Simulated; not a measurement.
# Ca3PbO: the cell at several levels of theory

An exercise on one series of results from a longer session: the logs are not shown, and one member is left open.

The runs shown are made with an electronic-structure code. PAW datasets, plane waves, zero pressure. (Simulation; spin polarisation is off.)

### Starting point

Space group Pm-3m (No. 221), cubic; a = 4.847 Å in the conventional setting, 22.77 Å³ an atom. Near Ca stand 2 O at 2.42 Å and 4 Pb at 3.43 Å; near Pb stand 12 Ca at 3.43 Å; near O stand 6 Ca at 2.42 Å.

As a file:

```cif
data_structure
_symmetry_space_group_name_H-M 'Pm-3m'
_symmetry_Int_Tables_number 221
_cell_length_a 4.8470
_cell_length_b 4.8470
_cell_length_c 4.8470
_cell_angle_alpha 90.000
_cell_angle_beta 90.000
_cell_angle_gamma 90.000
_cell_volume 113.87
loop_
_atom_site_label
_atom_site_type_symbol
_atom_site_symmetry_multiplicity
_atom_site_Wyckoff_symbol
_atom_site_fract_x
_atom_site_fract_y
_atom_site_fract_z
_atom_site_occupancy
Ca1 Ca 3 c 0.00000 0.50000 0.50000 1
Pb1 Pb 1 a 0.00000 0.00000 0.00000 1
O1 O 1 b 0.50000 0.50000 0.50000 1
```

Set-up of the first run:

Input file input.yaml:

```yaml
crystal:
  lattice:
    - [4.847, 0.0, 0.0]
    - [0.0, 4.847, 0.0]
    - [0.0, 0.0, 4.847]
  atoms:
    - { symbol: Ca, position: [0.0, 0.5, 0.5] }
    - { symbol: Ca, position: [0.5, 0.0, 0.5] }
    - { symbol: Ca, position: [0.5, 0.5, 0.0] }
    - { symbol: Pb, position: [0.0, 0.0, 0.0] }
    - { symbol: O, position: [0.5, 0.5, 0.5] }
kpoints:
  mp_grid: { grid: [6, 6, 6] }
hamiltonian:
  xc: pbe
scf:
  occupations: { method: fermi_dirac, width: 0.02 }
relax:
  f_tol: 0.005
  cell: {}
```

Launch:

```console
dft run input.yaml --threads 4 --pin off --max-ram 9216MiB --backend cpu --events-out ev --progress --plain --runs-dir out
```

Among the steps run: Relaxing with PBE; r2SCAN: cell and atoms; Relaxing with PBEsol; LDA: cell and atoms.

One of the session's tables, all rows but one given; the rest of the session is left out.

```
 level  a (Å)  volume (Å³/atom)
   PBE      ?                 ?
r2SCAN  4.837            22.638
PBEsol  4.799            22.103
   LDA  4.727            21.130
```

Estimate the missing values for PBE.

**Answer.** a (Å): 4.872; volume (Å³/atom): 23.134. In the column «a (Å)» it is the highest.

LDA gives the smallest cell and PBE the largest; they differ by 9.5 % in volume, a mean of 3.1 % in length.

Wall-clock times with 5 atoms in the input: PBE relaxation, 15 s; LDA relaxation, 19 s; PBEsol relaxation, 22 s; r2SCAN relaxation, 28 s. They ran on 4 threads of Intel Xeon at 2.5 GHz (Skylake/Cascade Lake). This isn't a like-for-like benchmark. The hosts were shared, so the times are rough. The program was a development build.
